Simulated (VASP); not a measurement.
# YHSe in VASP: one cell, several levels of theory

What does VASP give for YHSe in the database structure, under +0.4 % biaxial strain in x and y, free along z, the cell held fixed? Runs: PBE, r2SCAN. The results are then set beside those of the unnamed code for the same cell.

Code: VASP 6.6.1. PAW datasets, plane waves. (Simulation; spin polarisation is off.)

## Step 1: Starting point

The cell comes from an earlier relaxation with r2SCAN in another program, then strained, with the atoms relaxed again.

It is hexagonal, P-6m2 (No. 187); a = 3.853 Å, c = 3.914 Å in the conventional setting, 16.77 Å³ an atom. Around Y lie 3 H at 2.22 Å and 6 Se at 2.96 Å; around H lie 3 Y at 2.22 Å and 6 Se at 2.96 Å; around Se lie 6 Y at 2.96 Å and 6 H at 2.96 Å.

Coordinates:

```xyz
3
Lattice="3.8528 0.0000 0.0000 -1.9264 3.3366 0.0000 0.0000 0.0000 3.9137" Properties=species:S:1:pos:R:3 pbc="T T T"
Y     0.0000    0.0000    0.0000
H     0.0000    2.2244    0.0000
Se    1.9264    1.1122    1.9569
```

## Step 2: Single point with PBE

INCAR

```
ENCUT = 520.000000
SIGMA = 0.020000
EDIFF = 1.00e-07
GGA = PE
PREC = Accurate
IBRION = -1
ISIF = 2
ISMEAR = -1
NBANDS = 16
NELM = 120
NSW = 0
LASPH = .TRUE.
LCHARG = .FALSE.
LWAVE = .FALSE.
LREAL = .FALSE.
```

KPOINTS

```
KPOINTS created by Atomic Simulation Environment
0
Gamma
12 12 6
0 0 0
```

KPOINTS_OPT

```
special points
6
Reciprocal
0.0000000000 0.0000000000 0.0000000000 1
0.5000000000 0.0000000000 0.0000000000 1
0.3333333333 0.3333333333 0.0000000000 1
0.0000000000 0.0000000000 0.5000000000 1
0.5000000000 0.0000000000 0.5000000000 1
0.3333333333 0.3333333333 0.5000000000 1
```

POSCAR

```
Y  H  Se
 1.0000000000000000
     3.8527503043219240    0.0000000000288674    0.0000000000000000
    -1.9263751521859622    3.3365796379665795    0.0000000000000000
     0.0000000000000000    0.0000000000000000    3.9137362669000000
 Y   H   Se
   1   1   1
Cartesian
  0.0000000000000000  0.0000000000000000  0.0000000000000000
 -0.0000000000166667  2.2243864253206755  0.0000000000000000
  1.9263751521526289  1.1121932126747716  1.9568681334500000
```

The run uses the recommended PBE PAW datasets (18 valence electrons a neutral cell).

Started as:

```bash
> mpirun -np 1 vasp_std
```

Standard output, without the iteration lines:

```text
POSCAR found type information on POSCAR Y H Se
 POSCAR found :  3 types and       3 ions
 LDA part: xc-table for (Slater+PW92), standard interpolation
 POSCAR, INCAR and KPOINTS ok, starting setup
 FFT: planning ... GRIDC
 FFT: planning ... GRID_SOFT
 FFT: planning ... GRID
 WAVECAR not read
 entering main loop
 Start KPOINTS_OPT (optional k-point list driver)
k-point batch [1-6\6]
```

OSZICAR:

```text
N       E                     dE             d eps       ncg     rms          rms(c)
DAV:   1     0.585711813034E+02    0.58571E+02   -0.88329E+03  2432   0.106E+03
DAV:   2    -0.157102695701E+02   -0.74281E+02   -0.71379E+02  3256   0.206E+02
DAV:   3    -0.188374439952E+02   -0.31272E+01   -0.31117E+01  3384   0.343E+01
DAV:   4    -0.189061466929E+02   -0.68703E-01   -0.68689E-01  3200   0.492E+00
DAV:   5    -0.189074922161E+02   -0.13455E-02   -0.13455E-02  3256   0.541E-01    0.272E+01
DAV:   6    -0.178418937173E+02    0.10656E+01   -0.13080E+00  2968   0.664E+00    0.199E+01
DAV:   7    -0.177192545831E+02    0.12264E+00   -0.11834E+00  3264   0.626E+00    0.528E+00
DAV:   8    -0.176864115747E+02    0.32843E-01   -0.32483E-01  2760   0.318E+00    0.362E-01
DAV:   9    -0.176820822315E+02    0.43293E-02   -0.24322E-02  2624   0.918E-01    0.229E-01
DAV:  10    -0.176819842452E+02    0.97986E-04   -0.19418E-03  3184   0.288E-01    0.235E-01
DAV:  11    -0.176819894175E+02   -0.51723E-05   -0.14503E-04  2912   0.934E-02    0.401E-02
DAV:  12    -0.176819707663E+02    0.18651E-04   -0.99082E-05  3144   0.551E-02    0.137E-02
DAV:  13    -0.176819708238E+02   -0.57442E-07   -0.52190E-06  2968   0.164E-02    0.605E-03
DAV:  14    -0.176819706272E+02    0.19652E-06   -0.61654E-07  3528   0.405E-03    0.327E-03
DAV:  15    -0.176819704859E+02    0.14134E-06   -0.15107E-07  2088   0.261E-03    0.753E-04
DAV:  16    -0.176819705150E+02   -0.29090E-07   -0.15876E-08  1488   0.897E-04
   1 F= -.17681971E+02 E0= -.17681971E+02  d E =-.965218E-12
       N       E                     dE             ncg
DAV:   1     0.983640502101E+03   -0.34123E+04      192
DAV:   2     0.560106047947E+03   -0.42353E+03      264
DAV:   3     0.542810508233E+03   -0.17296E+02      256
DAV:   4     0.542385685911E+03   -0.42482E+00      248
DAV:   5     0.542376351708E+03   -0.93342E-02      256
DAV:   6     0.542376140073E+03   -0.21163E-03      240
DAV:   7     0.542376134650E+03   -0.54235E-05      240
DAV:   8     0.542376134496E+03   -0.15375E-06      232
DAV:   9     0.542376134491E+03   -0.49542E-08      176
```

The lines after F= are the extra pass for the points of KPOINTS_OPT, at fixed density; their E is not a total energy.

OUTCAR, selected sections:

```text
k-points           NKPTS =     76   k-points in BZ     NKDIM =     76   number of bands    NBANDS=     16

   NELECT =      18.0000    total number of electrons

   dimension x,y,z NGX =    30 NGY =   30 NGZ =   30
   dimension x,y,z NGXF=    60 NGYF=   60 NGZF=   60

  energy-cutoff  :      520.00
  volume of cell :       50.31
      direct lattice vectors                 reciprocal lattice vectors
     3.852750304  0.000000000  0.000000000     0.259554843  0.149854058  0.000000000
    -1.926375152  3.336579638  0.000000000    -0.000000000  0.299708117  0.000000000
     0.000000000  0.000000000  3.913736267     0.000000000  0.000000000  0.255510318

 k-points in reciprocal lattice and weights: KPOINTS created by Atomic Simulation Env
   0.00000000  0.00000000  0.00000000       0.001
   0.08333333 -0.00000000  0.00000000       0.007
   0.16666667  0.00000000  0.00000000       0.007
   0.25000000 -0.00000000  0.00000000       0.007
   0.33333333 -0.00000000  0.00000000       0.007
   0.41666667  0.00000000  0.00000000       0.007
   0.50000000 -0.00000000  0.00000000       0.003
   0.08333333  0.08333333  0.00000000       0.007
[... 68 more k-points ...]

 E-fermi :   4.2747

 k-point     1 :       0.0000    0.0000    0.0000
  band No.  band energies     occupation
      1     -38.2555      2.00000
      2     -18.2364      2.00000
      3     -18.1360      2.00000
      4     -18.1360      2.00000
      5      -9.2194      2.00000
      6       0.3534      2.00000
      7       2.2816      2.00000
      8       2.3864      2.00000
      9       2.3864      2.00000
     10       5.3618      0.00000
     11       7.7357      0.00000
     12       7.7357      0.00000
     13       7.9179      0.00000
     14       7.9179      0.00000
     15      10.8915      0.00000
     16      12.9400      0.00000

 k-point     2 :       0.0833   -0.0000    0.0000
  band No.  band energies     occupation
      1     -38.2541      2.00000
      2     -18.2337      2.00000
      3     -18.1577      2.00000
      4     -18.1401      2.00000
      5      -9.1628      2.00000
      6       0.2714      2.00000
      7       2.2164      2.00000
      8       2.2260      2.00000
      9       2.3997      2.00000
     10       5.7583      0.00000
     11       7.3754      0.00000
     12       7.7445      0.00000
     13       7.8688      0.00000
     14       8.0106      0.00000
     15      11.2346      0.00000
     16      12.9110      0.00000

 k-point     3 :       0.1667    0.0000    0.0000
  band No.  band energies     occupation
      1     -38.2504      2.00000
      2     -18.2262      2.00000
      3     -18.2164      2.00000
      4     -18.1514      2.00000
      5      -9.0057      2.00000
      6      -0.0194      2.00000
      7       2.0206      2.00000
      8       2.0836      2.00000
      9       2.4306      2.00000
     10       6.3298      0.00000
     11       7.0146      0.00000
     12       7.7407      0.00000
     13       7.8059      0.00000
     14       8.2277      0.00000
     15      11.5856      0.00000
     16      13.2227      0.00000

 k-point     4 :       0.2500   -0.0000    0.0000
  band No.  band energies     occupation
      1     -38.2452      2.00000
      2     -18.2947      2.00000
      3     -18.2160      2.00000
      4     -18.1668      2.00000
      5      -8.7847      2.00000
      6      -0.4694      2.00000
      7       1.9080      2.00000
      8       1.9802      2.00000
      9       2.4604      2.00000
     10       6.0500      0.00000
     11       7.5777      0.00000
     12       7.6790      0.00000
     13       7.9786      0.00000
     14       8.4246      0.00000
     15      11.6834      0.00000
     16      13.4057      0.00000

 k-point     5 :       0.3333   -0.0000    0.0000
  band No.  band energies     occupation
      1     -38.2401      2.00000
      2     -18.3710      2.00000
      3     -18.2058      2.00000
      4     -18.1821      2.00000
      5      -8.5545      2.00000
      6      -0.9070      2.00000
      7       1.7497      2.00000
      8       1.9435      2.00000
      9       2.4761      2.00000
     10       6.0284      0.00000
     11       7.4264      0.00000
     12       8.1552      0.00000
     13       8.2664      0.00000
     14       8.4929      0.00000
     15      11.3918      0.00000
     16      13.4377      0.00000

 k-point     6 :       0.4167    0.0000    0.0000
  band No.  band energies     occupation
      1     -38.2363      2.00000
      2     -18.4256      2.00000
      3     -18.1983      2.00000
      4     -18.1932      2.00000
      5      -8.3786      2.00000
      6      -1.2105      2.00000
      7       1.6428      2.00000
      8       1.8567      2.00000
      9       2.4793      2.00000
     10       6.3746      0.00000
     11       7.3219      0.00000
     12       8.2742      0.00000
     13       8.4661      0.00000
     14       8.5712      0.00000
     15      10.5360      0.00000
     16      14.1864      0.00000

 k-point     7 :       0.5000   -0.0000    0.0000
  band No.  band energies     occupation
      1     -38.2349      2.00000
      2     -18.4454      2.00000
      3     -18.1973      2.00000
      4     -18.1955      2.00000
      5      -8.3125      2.00000
      6      -1.3183      2.00000
      7       1.6053      2.00000
      8       1.8097      2.00000
      9       2.4788      2.00000
     10       6.6416      0.00000
     11       7.2849      0.00000
     12       8.2452      0.00000
     13       8.4425      0.00000
     14       8.7093      0.00000
     15      10.0995      0.00000
     16      14.4460      0.00000

 k-point     8 :       0.0833    0.0833    0.0000
  band No.  band energies     occupation
      1     -38.2516      2.00000
      2     -18.2286      2.00000
      3     -18.1968      2.00000
      4     -18.1490      2.00000
      5      -9.0559      2.00000
      6       0.0837      2.00000
      7       2.0585      2.00000
      8       2.1277      2.00000
      9       2.4085      2.00000
     10       6.3354      0.00000
     11       6.9011      0.00000
     12       7.7494      0.00000
     13       7.8135      0.00000
     14       8.1993      0.00000
     15      11.6045      0.00000
     16      12.8975      0.00000

[... the tables of k-points 9 to 76 left out ...]

  Total       -0.1492970     -0.1492970     -0.0091509      0.0000000      0.0000000      0.0000000
  in kB       -4.7544233     -4.7544233     -0.2914130      0.0000000      0.0000000      0.0000000
  external PRESSURE =      -3.2667532 kB  Pullay stress =       0.0000000 kB

 POSITION                                       TOTAL-FORCE (eV/Angst)
 -----------------------------------------------------------------------------------
      0.00000      0.00000      0.00000         0.000000     -0.000000      0.000000
     -0.00000      2.22439      0.00000         0.000000     -0.000000      0.000000
      1.92638      1.11219      1.95687        -0.000000      0.000000      0.000000
 -----------------------------------------------------------------------------------
    total drift:                               -0.000000      0.000000     -0.000000

  FREE ENERGIE OF THE ION-ELECTRON SYSTEM (eV)
  ---------------------------------------------------
  free  energy   TOTEN  =       -17.6819705150 eV

  energy  without entropy=      -17.6819705150  energy(sigma->0) =      -17.68197051
```

Hardware: 1 MPI rank of Intel Xeon Platinum 8488C, shared host.

The levels at the points of KPOINTS_OPT are read from vasprun.xml.

Band energies at the special points (eV, zero at the top of v, the last band that the electrons fill by count):

```csv
point,v−1,v,c,c+1
Γ,-1.47,-1.47,1.50,3.88
M,-2.05,-1.38,2.78,3.43
K,-2.23,-0.68,2.22,2.87
A,-1.07,0.00,1.90,1.90
L,-3.11,-2.22,3.70,4.88
H,-3.00,-2.41,4.07,4.37
```

Gap with PBE: 1.50 eV, valence top at A, conduction bottom at Γ. Least direct gap: 1.90 eV. Pressure: -0.33 GPa; the forces vanish within 0.01 eV/Å.

(Continued in part 2 of 2.)

Wall time of the runs with 3 atoms in the input: PBE single point, 60 s; r2SCAN single point, 3.6 min. They ran on one MPI rank of Intel Xeon Platinum 8488C. Each time covers all that its run computed. The machines were shared, so the times are rough.
